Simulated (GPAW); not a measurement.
**PdRh: single point with PBEsol**

The system is PdRh.

```
Pd Rh
1.0
     1.37921    0.79629    4.49525
    -1.37921    0.79629    4.49525
     0.00000   -1.59258    4.49525
Pd Rh
1 1
Direct
  0.00000 0.00000 0.00000
  0.50000 0.50000 0.50000
```

The cell comes from a database or a generator and needn't be the stable form of this composition.

```
Program             : GPAW 26.7.0
Task                : single point
Functional          : PBEsol
Potentials or basis : PAW data sets generated in the run's folder for this functional
Cutoff              : 600 eV
Basis               : pw
k mesh              : 11 × 11 × 11
Occupations         : fermi-dirac, width 0.05 eV
Spin                : no spin polarisation
Maxiter             : 150
```

```yaml
Pressure: -10.6 GPa
Band_gap_on_the_k_mesh: none (metal or under the smearing width)
```

Stress tensor (GPa, compression positive):
```
-10.87   0.00   0.00
  0.00 -10.87   0.00
  0.00   0.00  -9.93
```

Levels at points of the mesh, in eV from the Fermi level:
```tsv
k point	band 13	band 14	band 15	band 16	band 17	band 18
(0.00, 0.00, 0.00)	-2.80	-1.16	-1.16	0.27	0.27	0.78
```

Run time: 3.1 min on 1 thread of Arm Neoverse V2, on a shared host, peak memory 0.26 GiB.

Caveat: the program warned that so skewed a cell can give wrong results.
